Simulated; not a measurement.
CaAs2Pd2:

```xyz
5
Lattice="-2.1549 2.1549 5.1134 2.1549 -2.1549 5.1134 2.1549 2.1549 -5.1134" Properties=species:S:1:pos:R:3 pbc="T T T"
Pd    2.1549    0.0000    2.5567
Pd    0.0000    2.1549    2.5567
As    0.0000    0.0000    6.3432
As    0.0000    0.0000    3.8836
Ca    0.0000    0.0000    0.0000
```

The cell is a database's computed one.

```yaml
Program: an electronic-structure code
Task: relaxation of cell and atoms
Functional: LDA
Potentials_or_basis: built-in PAW
Cutoff: "420 eV (not typed: the program's choice for these potentials)"
k_mesh: 9 × 9 × 9
Occupations: fermi-dirac, width 0.05 eV
Spin: no spin polarisation
```

At the start: volume 19.00 Å³/atom.

Task: How do energy, volume and symmetry change on relaxing?

Result: It ends after 7 steps and the volume is 17.98 Å³/atom (-5.3 %); space group I4/mmm (No. 139, to 0.05 Å).

Step by step:
| step | energy change (eV) | largest force (eV/Å) | volume (Å³) |
| --- | --- | --- | --- |
| 1 | 0.0000 | 0.3839 | 94.98 |
| 2 | -0.0923 | 0.1662 | 88.85 |
| 3 | -0.0980 | 0.0022 | 90.05 |
| 4 | -0.0982 | 0.0002 | 89.92 |
| 5 | -0.0982 | 0.0105 | 89.93 |
| 6 | -0.0982 | 0.0006 | 89.92 |
| 7 | -0.0974 | 0.0007 | 89.92 |

Final structure:
```yaml
crystal:
  lattice:
    - [-2.11661, 2.11661, 5.01756]
    - [2.11661, -2.11661, 5.01756]
    - [2.11661, 2.11661, -5.01756]
  atoms:
    - { symbol: Pd, position: [0.25000, 0.75000, 0.50000] }
    - { symbol: Pd, position: [0.75000, 0.25000, 0.50000] }
    - { symbol: As, position: [0.62081, 0.62081, 0.00000] }
    - { symbol: As, position: [0.37919, 0.37919, 0.00000] }
    - { symbol: Ca, position: [0.00000, 0.00000, 0.00000] }
```

Caveat: the plane-wave basis is chosen anew once the cell has moved, so the energies of steps on either side of that aren't comparable; the PAW data sets come from PBE, with cores solved anew for the run's functional, which leaves a small shift of forces and pressure.

The LDA cell relaxation behind this (5 atoms in its input) took 40 s on 2 threads of Intel Xeon Platinum 8488C (Sapphire Rapids), with a peak memory of 0.63 GiB. The command was `dft run input.yaml --threads 2 --pin off --max-ram 5632MiB --backend cpu --events-out ev --progress --plain --runs-dir out`. The host was shared, so the time is rough. The program was a development build.
